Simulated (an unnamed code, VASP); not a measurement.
H4NF: VASP beside the unnamed code

Contents of INCAR:

```
  ALGO = Normal
  EDIFF = 1E-8
  ENCUT = 520
  GGA = PE
  ISIF = 2
  ISMEAR = -1
  LASPH = True
  LCHARG = False
  LEFG = True
  LREAL = False
  LWAVE = False
  NBANDS = 28
  NELM = 100
  PREC = Accurate
  SIGMA = 0.02
```

The input KPOINTS:

```
k-points
0
Gamma
  6 6 4
```

File POSCAR:

```
H4NF
1.0
    4.4076675358      0.0000000000      0.0000000000
   -2.2038337679      3.8171520574      0.0000000000
    0.0000000000      0.0000000000      7.1363207500
H N F
8 2 2
Direct
    0.5378768850      0.0757537700      0.9230716200
    0.5378768850      0.4621231150      0.9230716200
    0.3333333333      0.6666666667      0.2286325000
    0.6666666667      0.3333333333      0.7286325000
    0.4621231150      0.5378768850      0.4230716200
    0.9242462300      0.4621231150      0.9230716200
    0.4621231150      0.9242462300      0.4230716200
    0.0757537700      0.5378768850      0.4230716200
    0.3333333333      0.6666666667      0.3747091000
    0.6666666667      0.3333333333      0.8747091000
    0.3333333333      0.6666666667      0.9976435300
    0.6666666667      0.3333333333      0.4976435300
```

Input for the unnamed code:

```yaml
crystal:
  lattice:
    - [4.4076675358, 0.0, 0.0]
    - [-2.2038337679, 3.8171520574, 0.0]
    - [0.0, 0.0, 7.13632075]
  atoms:
    - { symbol: H, position: [0.537876885, 0.07575377, 0.92307162] }
    - { symbol: H, position: [0.537876885, 0.462123115, 0.92307162] }
    - { symbol: H, position: [0.3333333333, 0.6666666667, 0.2286325] }
    - { symbol: H, position: [0.6666666667, 0.3333333333, 0.7286325] }
    - { symbol: H, position: [0.462123115, 0.537876885, 0.42307162] }
    - { symbol: H, position: [0.92424623, 0.462123115, 0.92307162] }
    - { symbol: H, position: [0.462123115, 0.92424623, 0.42307162] }
    - { symbol: H, position: [0.07575377, 0.537876885, 0.42307162] }
    - { symbol: "N", position: [0.3333333333, 0.6666666667, 0.3747091] }
    - { symbol: "N", position: [0.6666666667, 0.3333333333, 0.8747091] }
    - { symbol: F, position: [0.3333333333, 0.6666666667, 0.99764353] }
    - { symbol: F, position: [0.6666666667, 0.3333333333, 0.49764353] }
kpoints:
  mp_grid: { grid: [6, 6, 4] }
scf:
  occupations: { method: fermi_dirac, width: 0.02 }
hamiltonian:
  xc: pbe
  pseudopotentials: { kind: paw }
output:
  forces: true
  stress: true
  populations: true
  efg:
    quadrupole_moments_barn: { H: 0.00285783, "N": 0.02044 }
    contact_densities: true
```

The cell comes from a database or a generator and needn't be the stable form of this composition.

Alike in both runs: task electric field gradients; functional PBE; k mesh 6 × 6 × 4; occupations fermi-dirac, width 0.02 eV; no spin polarisation.

|  | VASP | unnamed code |
| --- | --- | --- |
| version | VASP 6.6.1 | unnamed code |
| potentials or method | VASP PAW PBE potentials, release 64 (H, N, F) | plane-wave PAW, scalar-relativistic |
| plane-wave cutoff (eV) | 520 | 420 |
| valence electrons in the cell | 32 | 32 |

VASP gave:

- gap on the k mesh at the Fermi level (eV): 6.03
- pressure (GPa): 1.9
- rms of the force components (eV/Å): 0.135
- Vzz of the field gradient on the site that differs most (V/Å²): -0.1

Q: What did the unnamed code give for the same quantities?

A: gap on the k mesh at the Fermi level (eV): 6.04; pressure (GPa): 2.1; rms of the force components (eV/Å): 0.139; Vzz of the field gradient on the site that differs most (V/Å²): -0.1.

Atom by atom the forces differ by 0.004 eV/Å (rms over components). With one functional, cell and mesh, what is left measures potentials, basis and numerics.

A k mesh can miss the band edges.

How long it took:

- unnamed code: 4.5 s of wall time on 1 thread of an Intel Xeon 6975P-C (Granite Rapids), started by `dft run input.yaml --threads 1 --pin off --max-ram 2560MiB --backend cpu --events-out ev --progress --plain --runs-dir out`.

Each run was timed once on a host shared with other jobs, which can slow it. A time includes anything else that the run computed. The unnamed code was a development build.
